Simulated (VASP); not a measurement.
SiO2 (Quartz):

```
CELL_PARAMETERS angstrom
4.91580 0.00000 0.00000
-2.45790 4.25721 0.00000
0.00000 0.00000 5.40910
ATOMIC_POSITIONS crystal
Si 0.53030 0.00000 0.33333
Si 0.00000 0.53030 0.66667
Si 0.46970 0.46970 0.00000
O 0.14620 0.41420 0.88100
O 0.58580 0.73200 0.21433
O 0.26800 0.85380 0.54767
O 0.41420 0.14620 0.11900
O 0.73200 0.58580 0.78567
O 0.85380 0.26800 0.45233
```

- Program: VASP 6.6.1
- Task: relaxation of cell and atoms
- Functional: PBEsol
- Potentials or basis: VASP PAW PBE potentials, release 64 (Si, O)
- Cutoff: 600 eV
- k mesh: 6 × 6 × 5
- Occupations: gaussian, width 0.03 eV
- Spin: no spin polarisation

At the start: pressure 4.6 GPa; volume 12.58 Å³/atom.

**Question.** Where does the relaxation end?

**Answer.** Over 7 steps the energy falls by 4.3 meV/atom and the volume is 12.83 Å³/atom (+2.0 %); space group P3_121 (No. 152, to 0.05 Å).

The path:
```
step  energy change (eV)  largest force (eV/Å)  pressure (GPa)  volume (Å³)
   1              0.0000                0.3017            4.60       113.20
   2              0.0445                0.3965           -6.18       119.22
   3             -0.0386                0.0140           -0.06       115.59
   4             -0.0386                0.0173            0.04       115.54
   5             -0.0387                0.0130            0.03       115.52
   6             -0.0387                0.0195            0.04       115.50
   7             -0.0387                0.0082            0.02       115.50
```

Final structure:
```
Si O
1.0
     4.94926    0.00000    0.00000
    -2.47463    4.28619    0.00000
     0.00000    0.00000    5.44460
Si O
3 6
Cartesian
  2.6241 0.0000 1.8149
  -1.3121 2.2725 3.6297
  1.1626 2.0136 0.0000
  -0.3035 1.7694 4.7995
  1.0941 3.1386 1.1697
  -0.7905 3.6644 2.9846
  1.6841 0.6218 0.6451
  2.1711 2.5168 4.2749
  3.5687 1.1476 2.4600
```

Caveat: the PAW data sets were made with another functional, which shifts forces and pressure a little.

Run time: the PBEsol cell relaxation behind this (9 atoms in its input) took 85 s (wall time) on 4 MPI ranks of Intel Xeon Platinum 8488C (Sapphire Rapids). Launch command: `mpirun -np 4 vasp_std > vasp.out`. The host was shared with other jobs, which can slow a run.
